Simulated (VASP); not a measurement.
# Band structure for 9 compounds in the zincblende structure

PBE, VASP 6.6.1. Cutoff, mesh and other numerical settings are chosen for each system.

| System | Smallest gap over path and mesh (eV) |
|---|---|
| GaN | 1.724 |
| SiC | 1.358 |
| InP | 0.712 |
| ZnS | 2.115 |
| AlAs | 1.435 |
| GaAs | 0.520 |
| BeTe | 1.847 |
| MgTe | 2.411 |
| CuI | 1.144 |

Limits: PBE gaps are mostly well below measured ones; spin-orbit coupling is left out, which matters most with heavy elements.

## Input for BeTe

INCAR:
```
GGA = PE
ISMEAR = 0
SIGMA = 0.03
LWAVE = False
LCHARG = False
NBANDS = 26
PREC = Accurate
LASPH = True
LREAL = False
ALGO = Normal
EDIFF = 1E-7
NELM = 120
GGA_COMPAT = False
ENCUT = 500
EFERMI = MIDGAP
```

KPOINTS:
```
Automatic mesh
0
Gamma
  9 9 9
  0 0 0
```

KPOINTS_OPT:
```
path GXWKGLUWLK,UX
32
line-mode
reciprocal
 0.0000000000  0.0000000000  0.0000000000  G
 0.5000000000  0.0000000000  0.5000000000  X

 0.5000000000  0.0000000000  0.5000000000  X
 0.5000000000  0.2500000000  0.7500000000  W

 0.5000000000  0.2500000000  0.7500000000  W
 0.3750000000  0.3750000000  0.7500000000  K

 0.3750000000  0.3750000000  0.7500000000  K
 0.0000000000  0.0000000000  0.0000000000  G

 0.0000000000  0.0000000000  0.0000000000  G
 0.5000000000  0.5000000000  0.5000000000  L

 0.5000000000  0.5000000000  0.5000000000  L
 0.6250000000  0.2500000000  0.6250000000  U

 0.6250000000  0.2500000000  0.6250000000  U
 0.5000000000  0.2500000000  0.7500000000  W

 0.5000000000  0.2500000000  0.7500000000  W
 0.5000000000  0.5000000000  0.5000000000  L

 0.5000000000  0.5000000000  0.5000000000  L
 0.3750000000  0.3750000000  0.7500000000  K

 0.6250000000  0.2500000000  0.6250000000  U
 0.5000000000  0.0000000000  0.5000000000  X
```

POSCAR:
```
BeTe
1.0
    0.0000000000      2.7700000000      2.7700000000
    2.7700000000      0.0000000000      2.7700000000
    2.7700000000      2.7700000000      0.0000000000
Te Be
1 1
Direct
    0.7500000000      0.7500000000      0.7500000000
    0.0000000000      0.0000000000      0.0000000000
```

Commands:
```
cat potpaw_PBE.64/Te/POTCAR potpaw_PBE.64/Be/POTCAR > POTCAR
mpirun -np 1 vasp_std > vasp.out
```

Cost: 9 timed runs behind this (PBE band structure; inputs of 2 atoms) took 2 to 5.7 min of wall time each (median 3.1 min), on one MPI rank of various AMD EPYC and Intel Xeon processors. The hosts were shared, so the times are rough.
